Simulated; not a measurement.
Crystal: SrGa2.

```
Sr Ga
1.0
     4.30786    0.00000    0.00000
    -2.15393    3.73072    0.00000
     0.00000    0.00000    4.80054
Sr Ga
1 2
Direct
  0.00000 0.00000 0.00000
  0.66667 0.33333 0.50000
  0.33333 0.66667 0.50000
```

The cell comes from a database or a generator and needn't be the stable form of this composition.

- Program: an electronic-structure code
- Task: single point
- Functional: PBE
- Potentials or basis: built-in PAW
- Cutoff: 420 eV (not typed: the program's choice for these potentials)
- k mesh: 7 × 7 × 6
- Occupations: fermi-dirac, width 0.05 eV
- Spin: no spin polarisation

On this cell: pressure 1.1 GPa; largest force under 0.003 eV/Å; band gap on the k mesh none (metal or under the smearing width).

The same run follows on a disturbed copy (atoms moved at random, drawn with an rms of 0.05 Å):

```xyz
3
Lattice="4.3079 0.0000 0.0000 -2.1539 3.7307 0.0000 0.0000 0.0000 4.8005" Properties=species:S:1:pos:R:3 pbc="T T T"
Sr    0.0029   -0.0135    0.0070
Ga    2.1918    1.2494    2.4330
Ga   -0.0072    2.4209    2.4003
```

**Question.** What does the disturbed cell give?

**Answer.** The energy (extrapolated to zero smearing) moves by +7.8 meV/atom; pressure 1.3 GPa; largest force 0.571 eV/Å; band gap on the k mesh none (metal or under the smearing width).

Forces on the atoms (eV/Å):
```
Sr   0.023 -0.035  0.030
Ga  -0.378 -0.413 -0.027
Ga   0.354  0.448 -0.003
```

Stress tensor (GPa, compression positive):
```
 2.47  0.58 -0.01
 0.58  0.70 -0.02
-0.01 -0.02  0.60
```

Cost: of two timed runs behind this (PBE single point; inputs of 3 atoms), the shorter took 1.9 s of wall time and the longer 17 s, on 2 threads of Arm Neoverse V1. Launch command: `dft run input.yaml --threads 2 --pin off --max-ram 5120MiB --backend cpu --events-out ev --progress --plain --runs-dir out`. The hosts were shared, so the times are rough. The program was a development build.
